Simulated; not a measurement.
# Ba4Bi3Cl4O8: nudged elastic band, vacancy jump

These are results of DFT PBE, scalar-relativistic, plane waves, PAW, not measurements. The runs took a 420 eV cutoff, a Γ-centred 4×4×4 mesh and Gaussian smearing (0.05 eV). Spin–orbit coupling is left out, which matters for the heavy elements here. No spin polarisation.

3 inner image(s), climbing immediate, force tolerance 0.05 eV/Å, at most 5 iterations, fixed cell. The cell carries a charge of -3 e on a uniform background, with no finite-size correction, so the barrier is rough in so small a cell.

The run took 16 min on 4 threads of Arm Neoverse V1, with other jobs on the host, peak memory 4.7 GiB.

Command:
```bash
dft run input.yaml --threads 4 --pin off --max-ram 9216MiB --backend cpu --events-out ev --progress --plain --runs-dir out
```

Input:
```yaml
crystal:
  lattice:
    - [2.0397696314, 2.0397696314, -6.8893422342]
    - [0.0, -8.1590785256, 0.0]
    - [-8.1590785256, 0.0, 0.0]
  atoms:
    - { symbol: Ba, position: [0.2942977238, 0.0692476781, 0.0692476781] }
    - { symbol: Ba, position: [0.2936969964, 0.0689550012, 0.5777747758] }
    - { symbol: Ba, position: [0.2936969964, 0.5777747758, 0.0689550012] }
    - { symbol: Ba, position: [0.2907138972, 0.5771397942, 0.5771397942] }
    - { symbol: Bi, position: [0.6496973856, 0.4128466456, 0.9121237903] }
    - { symbol: Bi, position: [0.6496973856, 0.9121237903, 0.4128466456] }
    - { symbol: Bi, position: [0.6888812509, 0.9222862586, 0.9222862586] }
    - { symbol: Cl, position: [0.055867947, 0.2628855964, 0.2628855964] }
    - { symbol: Cl, position: [0.0192050382, 0.2546426379, 0.7544344668] }
    - { symbol: Cl, position: [0.0192050382, 0.7544344668, 0.2546426379] }
    - { symbol: Cl, position: [0.0497927559, 0.7627207997, 0.7627207997] }
    - { symbol: O, position: [0.4717494101, 0.0732736323, 0.3680647769] }
    - { symbol: O, position: [0.5402956649, 0.1202693521, 0.8853257312] }
    - { symbol: O, position: [0.4697122615, 0.66254729, 0.3679053122] }
    - { symbol: O, position: [0.5392594068, 0.6500320844, 0.8842208519] }
    - { symbol: O, position: [0.4717494101, 0.3680647769, 0.0732736323] }
    - { symbol: O, position: [0.4697122615, 0.3679053122, 0.66254729] }
    - { symbol: O, position: [0.5402956649, 0.8853257312, 0.1202693521] }
    - { symbol: O, position: [0.5392594068, 0.8842208519, 0.6500320844] }
total_charge: -3
basis:
  ecutwfc: 420
kpoints:
  mp_grid: { grid: [4, 4, 4] }
hamiltonian:
  xc: pbe
scf:
  occupations: { method: gaussian, width: 0.05 }
output:
  forces: true
neb:
  images: 3
  f_tol: 0.05
  max_iterations: 5
  order_check: false
  final_atoms:
    - { symbol: Ba, position: [0.2936970119, 0.0689549673, 0.0777748152] }
    - { symbol: Ba, position: [0.2942977355, 0.0692476791, 0.5692476791] }
    - { symbol: Ba, position: [0.2907139055, 0.5771398203, 0.0771398203] }
    - { symbol: Ba, position: [0.2936970119, 0.5777748152, 0.5689549673] }
    - { symbol: Bi, position: [0.6496974002, 0.4128466465, 0.4121237921] }
    - { symbol: Bi, position: [0.6888812951, 0.9222862816, 0.4222862816] }
    - { symbol: Bi, position: [0.6496974002, 0.9121237921, 0.9128466465] }
    - { symbol: Cl, position: [0.0192050205, 0.2546426919, 0.2544343627] }
    - { symbol: Cl, position: [0.0558679535, 0.262885569, 0.762885569] }
    - { symbol: Cl, position: [0.0497926164, 0.7627207917, 0.2627207917] }
    - { symbol: Cl, position: [0.0192050205, 0.7544343627, 0.7546426919] }
    - { symbol: O, position: [0.5402957098, 0.120269367, 0.3853257548] }
    - { symbol: O, position: [0.4717493956, 0.0732736222, 0.8680647883] }
    - { symbol: O, position: [0.5392594621, 0.6500320962, 0.3842208534] }
    - { symbol: O, position: [0.4697121976, 0.6625472955, 0.8679052811] }
    - { symbol: O, position: [0.4697121976, 0.3679052811, 0.1625472955] }
    - { symbol: O, position: [0.4717493956, 0.3680647883, 0.5732736222] }
    - { symbol: O, position: [0.5392594621, 0.8842208534, 0.1500320962] }
    - { symbol: O, position: [0.5402957098, 0.8853257548, 0.620269367] }
  climbing: immediate
```

Output (its end):
```
...
SCF iter   6: F=—  HF=-69838.579149 eV  |F-HF|=—  |Δ(HF+E_count)|=   3.12e-4  Δρ=5.00e-4  dr2=1.25e-3  ethr=2.71e-6  ⟨swp⟩=2.0  Hψ=5982  notcnv=0  defer=462
SCF iter   7: F=—  HF=-69838.579032 eV  |F-HF|=—  |Δ(HF+E_count)|=   1.17e-4  Δρ=1.66e-4  dr2=1.51e-4  ethr=7.63e-7  ⟨swp⟩=2.0  Hψ=5341  notcnv=0  defer=462
SCF iter   8: F=—  HF=-69838.579079 eV  |F-HF|=—  |Δ(HF+E_count)|=   4.68e-5  Δρ=6.22e-5  dr2=2.10e-5  ethr=9.19e-8  ⟨swp⟩=2.0  Hψ=4614  notcnv=0  defer=462
SCF iter   9: F=—  HF=-69838.579568 eV  |F-HF|=—  |Δ(HF+E_count)|=   4.89e-4  Δρ=5.38e-5  dr2=1.32e-5  ethr=1.28e-8  ⟨swp⟩=2.0  Hψ=5406  notcnv=0  defer=462
SCF iter  10: F=—  HF=-69838.579568 eV  |F-HF|=—  |Δ(HF+E_count)|=   2.72e-7  Δρ=1.21e-5  dr2=8.70e-7  ethr=8.03e-9  ⟨swp⟩=2.0  Hψ=5385  notcnv=0  defer=462
SCF iter  11: F=—  HF=-69838.579569 eV  |F-HF|=—  |Δ(HF+E_count)|=   1.06e-6  Δρ=8.95e-6  dr2=3.90e-7  ethr=5.31e-10  ⟨swp⟩=2.0  Hψ=5262  notcnv=0  defer=462
SCF iter  12: F=—  HF=-69838.579569 eV  |F-HF|=—  |Δ(HF+E_count)|=   9.51e-8  Δρ=7.71e-6  dr2=2.82e-7  ethr=2.38e-10  ⟨swp⟩=2.1  Hψ=5344  notcnv=0  defer=462
SCF iter  13: F=-69838.579569 eV  HF=-69838.579569 eV  |F-HF|=1.70e-8  |Δ(HF+E_count)|=   2.29e-8  Δρ=3.49e-6  dr2=5.73e-8  ethr=6.10e-11  ⟨swp⟩=2.4  Hψ=12010  notcnv=0
SCF 8 converged in 13 iterations: F = -69838.579569 eV  dr2 = 5.73e-8
NEB iter   2: max|band force component| = 6.658e1 eV/Å  barrier→ = 16.8100 eV  barrier← = 16.8100 eV  CI = image 2  Δτ_max = 0.2000 Å  (38 SCF iters)
```

The calculation hadn't finished when its time ran out.

Last band, not converged:

```csv
image,s (Å),ΔE (eV)
0,0.000,0.000
1,1.310,4.510
2,2.345,16.810
3,3.370,4.132
4,4.650,0.000
```

Highest image over the start 16.810 eV, over the end 16.810 eV. The order of the saddle wasn't checked, and a path that keeps a symmetry can read too high.

By iteration:

```csv
iteration,largest band force component (eV/Å),highest image (eV)
1,144.326,34.467
2,66.577,16.810
```

Images of the last band (Å, true forces in eV/Å):

```xyz
19
Lattice="2.040 2.040 -6.889 0.000 -8.159 0.000 -8.159 0.000 0.000" Properties=species:S:1:pos:R:3:forces:R:3 pbc="T T T" image=0 dE_eV=0.0000
Ba    0.035    0.035   -2.028   -0.002   -0.002    0.001
Ba   -4.115    0.036   -2.023    0.000   -0.002   -0.002
Ba    0.036   -4.115   -2.023   -0.002    0.000   -0.002
Ba   -4.116   -4.116   -2.003    0.003    0.003    0.002
Bi   -6.117   -2.043   -4.476    0.001    0.001   -0.003
Bi   -2.043   -6.117   -4.476    0.001    0.001   -0.003
Bi   -6.120   -6.120   -4.746   -0.001   -0.001   -0.007
Cl   -2.031   -2.031   -0.385   -0.002   -0.002    0.002
Cl   -6.116   -2.038   -0.132    0.003   -0.005   -0.001
Cl   -2.038   -6.116   -0.132   -0.005    0.003   -0.001
Cl   -6.122   -6.122   -0.343    0.001    0.001    0.002
O    -2.041    0.364   -3.250    0.000    0.002   -0.001
O    -6.121    0.121   -3.722   -0.001    0.002    0.003
O    -2.044   -4.448   -3.236   -0.003    0.000    0.000
O    -6.114   -4.204   -3.715    0.003    0.001    0.004
O     0.364   -2.041   -3.250    0.002    0.000   -0.001
O    -4.448   -2.044   -3.236    0.000   -0.003    0.000
O     0.121   -6.121   -3.722    0.002   -0.001    0.003
O    -4.204   -6.114   -3.715    0.001    0.003    0.004
19
Lattice="2.040 2.040 -6.889 0.000 -8.159 0.000 -8.159 0.000 0.000" Properties=species:S:1:pos:R:3:forces:R:3 pbc="T T T" image=1 dE_eV=4.5095
Ba   -0.038   -0.055   -2.163   -0.134   -0.191   -0.115
Ba   -4.048    0.171   -1.892    0.433    0.026    0.397
Ba   -0.033   -4.028   -2.138   -0.154    0.201   -0.208
Ba   -4.053   -4.246   -1.871    0.450   -0.034    0.360
Bi   -5.103   -2.043   -4.485   -9.974    0.034  -10.246
Bi   -2.066   -6.113   -4.582   -0.335   -0.026    0.193
Bi   -6.108   -6.120   -4.608    0.365    0.013   -0.336
Cl   -2.066   -2.023   -0.291    0.032    0.003   -0.031
Cl   -6.098   -2.009   -0.293   -0.001   -0.133    0.209
Cl   -2.014   -6.127   -0.230   -0.009    0.006    0.029
Cl   -6.158   -6.150   -0.282   -0.001    0.116    0.101
O    -2.191    0.249   -3.478    0.428    0.277    0.117
O    -5.958    0.163   -3.530   -0.028   -0.925   -0.567
O    -2.191   -4.327   -3.458    0.413   -0.265    0.166
O    -5.957   -4.253   -3.513   -0.047    0.927   -0.550
O     0.089   -2.047   -3.284    0.939   -0.032   -0.275
O    -4.138   -2.042   -3.090    7.598   -0.004   10.762
O     0.029   -6.116   -3.760    0.514    0.008    0.082
O    -4.112   -6.114   -3.668   -0.488   -0.001   -0.088
19
Lattice="2.040 2.040 -6.889 0.000 -8.159 0.000 -8.159 0.000 0.000" Properties=species:S:1:pos:R:3:forces:R:3 pbc="T T T" image=2 dE_eV=16.8100
Ba   -0.017   -0.023   -2.135   -0.007   -0.877   -0.441
Ba   -4.063    0.154   -1.875    0.058    0.502    0.499
Ba   -0.012   -4.061   -2.107   -0.044    0.879   -0.536
Ba   -4.070   -4.229   -1.853    0.102   -0.505    0.378
Bi   -4.073   -2.040   -4.586   -0.525    0.088  -66.252
Bi   -2.067   -6.114   -4.597   -0.114   -0.020    0.057
Bi   -6.098   -6.121   -4.580    0.122    0.010   -0.065
Cl   -2.052   -2.024   -0.267   -0.176    0.009   -0.108
Cl   -6.101   -1.999   -0.313    0.134    0.080   -0.026
Cl   -1.997   -6.125   -0.230   -0.221    0.005   -0.110
Cl   -6.161   -6.160   -0.268    0.157   -0.117   -0.044
O    -2.175    0.218   -3.504   -0.304   -0.399   -0.210
O    -5.991    0.220   -3.475    0.320   -0.390   -0.120
O    -2.173   -4.297   -3.484   -0.326    0.398   -0.140
O    -5.990   -4.312   -3.458    0.302    0.400   -0.060
O    -0.008   -2.049   -3.284    0.018   -0.031    0.626
O    -4.061   -2.040   -3.190    0.513   -0.055   66.575
O    -0.008   -6.117   -3.748   -0.045    0.018   -0.078
O    -4.077   -6.115   -3.661    0.036    0.006    0.055
19
Lattice="2.040 2.040 -6.889 0.000 -8.159 0.000 -8.159 0.000 0.000" Properties=species:S:1:pos:R:3:forces:R:3 pbc="T T T" image=3 dE_eV=4.1319
Ba    0.000   -0.058   -2.159    0.182   -0.142   -0.076
Ba   -4.075    0.158   -1.904   -0.387    0.113    0.488
Ba    0.005   -4.025   -2.132    0.156    0.143   -0.130
Ba   -4.079   -4.239   -1.882   -0.355   -0.089    0.346
Bi   -3.048   -2.043   -4.518    8.524   -0.007   -8.112
Bi   -2.052   -6.115   -4.618   -0.355   -0.012   -0.304
Bi   -6.094   -6.121   -4.563    0.330    0.007    0.128
Cl   -2.055   -2.022   -0.263   -0.113    0.002   -0.012
Cl   -6.084   -2.007   -0.314    0.024   -0.132    0.197
Cl   -1.998   -6.125   -0.258   -0.112    0.009   -0.110
Cl   -6.141   -6.149   -0.245    0.061    0.128    0.246
O    -2.206    0.159   -3.555    0.082   -0.946   -0.688
O    -5.970    0.252   -3.444   -0.470    0.296    0.156
O    -2.204   -4.236   -3.538    0.060    0.933   -0.649
O    -5.969   -4.342   -3.426   -0.471   -0.278    0.202
O    -0.103   -2.049   -3.281   -0.916   -0.017   -0.330
O    -4.023   -2.041   -3.093   -6.193   -0.024    8.671
O    -0.037   -6.116   -3.756   -0.618    0.014    0.088
O    -4.038   -6.115   -3.665    0.571    0.002   -0.111
19
Lattice="2.040 2.040 -6.889 0.000 -8.159 0.000 -8.159 0.000 0.000" Properties=species:S:1:pos:R:3:forces:R:3 pbc="T T T" image=4 dE_eV=0.0000
Ba   -0.035    0.036   -2.023    0.000   -0.002   -0.002
Ba   -4.044    0.035   -2.028   -0.002   -0.002    0.001
Ba   -0.036   -4.116   -2.003    0.003    0.003    0.002
Ba   -4.043   -4.115   -2.023   -0.002    0.000   -0.002
Bi   -2.037   -2.043   -4.476    0.001    0.001   -0.003
Bi   -2.040   -6.120   -4.746   -0.001   -0.001   -0.007
Bi   -6.123   -6.117   -4.476    0.001    0.001   -0.003
Cl   -2.037   -2.038   -0.132    0.003   -0.005   -0.001
Cl   -6.110   -2.031   -0.385   -0.002   -0.002    0.002
Cl   -2.042   -6.122   -0.343    0.001    0.001    0.002
Cl   -6.118   -6.116   -0.132   -0.005    0.003   -0.001
O    -2.042    0.121   -3.722   -0.001    0.002    0.003
O    -6.120    0.364   -3.250    0.000    0.002   -0.001
O    -2.035   -4.204   -3.715    0.003    0.001    0.004
O    -6.123   -4.448   -3.236   -0.003    0.000    0.000
O    -0.368   -2.044   -3.236    0.000   -0.003    0.000
O    -3.715   -2.041   -3.250    0.002    0.000   -0.001
O    -0.124   -6.114   -3.715    0.001    0.003    0.004
O    -3.959   -6.121   -3.722    0.002   -0.001    0.003
```